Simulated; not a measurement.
A plane-wave DFT run (scalar-relativistic PAW potentials unless the input names others): input and command.

```yaml
crystal:
  lattice:
    - [2.6120510796, 1.7155753458, 4.7092103456]
    - [-2.5935894112, 1.6017689106, 4.7355189605]
    - [-0.0893284298, -2.8184688427, 4.5619743419]
  atoms:
    - { symbol: Ga, position: [0.3616694854, 0.3633172578, 0.3559019] }
    - { symbol: Ga, position: [0.1637893875, 0.1138980512, 0.1398003609] }
    - { symbol: Ga, position: [0.6425887622, 0.6637229644, 0.6289140627] }
    - { symbol: Ga, position: [0.8492772556, 0.8548760281, 0.8696332482] }
    - { symbol: O, position: [0.5524863365, 0.9582814189, 0.2397600114] }
    - { symbol: O, position: [0.2361785994, 0.564201188, 0.9466475455] }
    - { symbol: O, position: [0.9617759537, 0.2101826997, 0.5752347874] }
    - { symbol: O, position: [0.4402964987, 0.0596210861, 0.7427274876] }
    - { symbol: O, position: [0.7513914576, 0.4473987912, 0.0637175761] }
    - { symbol: O, position: [0.0405462634, 0.7645005147, 0.4376630202] }
basis:
  ecutwfc: "40 Ry/bohr"
kpoints:
  mp_grid: { grid: [6, 6, 6] }
hamiltonian:
  xc: pbe
scf:
  occupations: { method: gaussian, width: 0.05 }
  max_iter: 100
output:
  forces: true
  eigenvalues: true
  stress: true
```

```bash
dft run input.yaml --threads 2 --pin off --max-ram 5120MiB --backend cpu --events-out ev --progress --plain --runs-dir out
```

Problem. What is wrong with this input?

Solution. The program refuses it, because of a cutoff in the wrong unit (basis.ecutwfc: 420 → "40 Ry/bohr"). With the sound run's settings it is accepted.

Abridged log:
```
Error: YAML parse error: error: line 18 column 12: unknown unit factor `Ry/bohr`
  --> <input>:18:12
   |
16 |     - { symbol: O, position: [0.0405462634, 0.7645005147, 0.4376630202] }
17 | basis:
18 |   ecutwfc: "40 Ry/bohr"
   |            ^ unknown unit factor `Ry/bohr`
19 | kpoints:
20 |   mp_grid: { grid: [6, 6, 6] }
   |
```